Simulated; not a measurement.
Input and command of a calculation (plane waves; scalar-relativistic PAW potentials unless the input names others):

```yaml
crystal:
  lattice:
    - [3.3045029018, 0.0, 0.0]
    - [0.0, 3.3045029018, 0.0]
    - [0.0, 0.0, 3.3045029018]
  atoms:
    - { symbol: Zr, position: [0.5, 0.5, 0.5] }
    - { symbol: Ir, position: [0.0, 0.0, 0.0] }
basis:
  ecutwfc: 420
kpoints:
  mp_grid: { grid: [12, 12, 12] }
hamiltonian:
  xc: pbe
scf:
  max_iter: 75
output:
  forces: true
  eigenvalues: true
  stress: true
```

```bash
dft run input.yaml --threads 1 --pin off --max-ram 2560MiB --backend cpu --events-out ev --progress --plain --runs-dir out
```

Question: What is wrong with this input?

Answer: The program refuses it, because of no occupation method (scf.occupations: {"method": "gaussian", "width": 0.1} → not typed). With the sound run's settings it is accepted.

Abridged log:
```
Error: YAML parse error: `scf.occupations.method` is required: fixed only where the cell keeps a band gap throughout the run, explicit beside scf.occupations.values (under evaluate: without them), else a smearing such as fermi_dirac (scf.occupations.width is optional; its entry in the input reference gives the default)
```